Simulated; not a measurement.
ZrO2: the effect of Hubbard term

The system is ZrO2.

```xyz
12
Lattice="5.2600 0.0000 0.0000 0.0000 5.0680 0.0000 0.0000 0.0000 5.0770" Properties=species:S:1:pos:R:3 pbc="T T T"
Zr    2.7878    3.7148    1.2692
Zr    2.4722    1.3532    3.8077
Zr    0.1578    1.3532    1.2692
Zr    5.1022    3.7148    3.8077
O     3.8345    2.3465    2.5385
O     1.4255    2.7215    0.0000
O     1.2045    2.7215    2.5385
O     4.0555    2.3465    0.0000
O     4.5289    4.7234    2.0003
O     0.7311    0.3446    4.5388
O     1.8989    0.3446    2.0003
O     3.3611    4.7234    4.5388
```

Measurements of this composition are mostly on another form, of space group No. 14.

Alike in all runs:

- Program: an electronic-structure code
- Task: single point
- Functional: PBE
- Potentials or basis: built-in PAW
- Cutoff: 420 eV
- Density cutoff: 1680 eV
- k mesh: 4 × 4 × 4
- Occupations: fermi-dirac, width 0.05 eV
- Spin: no spin polarisation
- Hubbard projectors: ortho-atomic (the default)
- Double counting: fll (the default)

Question: One run gave: gap on the mesh 4.43 eV; pressure 9.9 GPa; largest force 0.22 eV/Å. Which Hubbard term did it use?
A. Zr d U = 2 eV
B. Zr d U = 3 eV
C. Zr d U = 5 eV
D. Zr d U = 8 eV
E. Zr d U = 6 eV

Answer: B.

```tsv
Hubbard term	gap on the mesh (eV)	pressure (GPa)	largest force (eV/Å)
Zr d U = 2 eV	4.24	8.6	0.22
Zr d U = 3 eV	4.43	9.9	0.22
Zr d U = 4 eV	4.62	11.2	0.23
Zr d U = 5 eV	4.81	12.6	0.27
Zr d U = 6 eV	5.02	14.1	0.31
Zr d U = 8 eV	5.45	17.4	0.40
```

A k mesh can miss the band edges.

Not every run made on this cell is shown here.

Run times: 6 timed runs behind this (PBE+U single point; inputs of 12 atoms) took 7.4 to 11 s of wall time each (median 9 s), on 4 threads of Arm Neoverse V1. Launch command: `dft run input.yaml --threads 4 --pin off --max-ram 11264MiB --backend cpu --events-out ev --progress --plain --runs-dir out`. The hosts were shared, and the program was a development build.
